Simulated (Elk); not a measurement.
Crystal: Te2Mo.

```
Te Mo
1.0
     3.51820    0.00000    0.00000
    -1.75910    3.04685    0.00000
     0.00000    0.00000   13.97360
Te Mo
4 2
Direct
  0.66667 0.33333 0.37900
  0.33333 0.66667 0.87900
  0.66667 0.33333 0.12100
  0.33333 0.66667 0.62100
  0.66667 0.33333 0.75000
  0.33333 0.66667 0.25000
```

Base run:

| Item | Value |
| --- | --- |
| Program | Elk 11.2.3 (patched build) |
| Functional | PBEsol |
| Potentials or basis | APW+lo |
| rgkmax | 8 |
| k mesh | 9 × 9 × 2 |
| Occupations | fermi-dirac, width 0.05 eV |
| Spin | no spin polarisation |

Its results: band gap on the k mesh 0.76 eV, indirect (least direct gap 1.04 eV).

Q: The run is repeated on the same cell with these changes: functional from PBEsol to TB-mBJ. What comes out?

A: Band gap on the k mesh 0.88 eV, indirect (least direct gap 1.07 eV).

Caveats: spin-orbit coupling is left out, which moves the levels of the heavy elements; some core charge leaks from the spheres; this is a model potential without an energy functional, so only levels have meaning (some runs).

A k mesh can miss the band edges.

Wall times with 6 atoms in the input: PBEsol band structure, 70 s; TB-mBJ band structure, 14 min. They ran on 8 threads of Arm Neoverse V1. Launch command: `OMP_NUM_THREADS=8 elk`. Each time covers all that its run computed. The hosts were shared with other jobs.
